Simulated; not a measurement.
## Zn₃Cu: how the k-point mesh moves the results

Computed with DFT PBE, scalar-relativistic, plane waves, PAW.

```
Zn Cu
1.0
     1.54661   -2.16981    0.01799
     1.49883    2.13640   -0.00658
     0.03215   -0.04843    8.44061
Zn Cu
3 1
Direct
  0.49532 0.56566 0.75703
  0.04185 0.05038 0.51360
  0.58448 0.52924 0.23788
  0.01031 0.97941 0.00218
```

| Item | Value |
| --- | --- |
| plane-wave cutoff | 420 eV |
| occupation rule | Gaussian smearing, 0.1 eV |
| spin treatment | unpolarised |

The atoms are held and the k-point mesh is swept. Energies are extrapolated to zero smearing and count from the reference run, 12×12×4. The cell was strained and its atoms displaced at random, so that forces don't vanish. The meshes are Γ-centred. Pressure is positive in compression.

| mesh | ΔE (meV/atom) | P (GPa) | largest change of a force component (eV/Å) | irreducible points |
| --- | --- | --- | --- | --- |
| 1×1×1 | -5966 | -44.47 | 0.815 | 1 |
| 4×4×1 | 83.5 | 3.90 | 0.223 | 10 |
| 6×6×2 | -12.3 | 1.87 | 0.062 | 40 |
| 8×8×4 | 6.68 | 1.92 | 0.131 | 132 |
| 12×12×4 | 0.00 | 1.96 | 0.000 | 292 |

1 further run of this set didn't finish or converge.

Time and hardware: 5 timed runs behind this (PBE single point; inputs of 4 atoms) took 1.1 to 50 s of wall time each (median 7.2 s), on 2 threads (processor not recorded). The program was a development build.
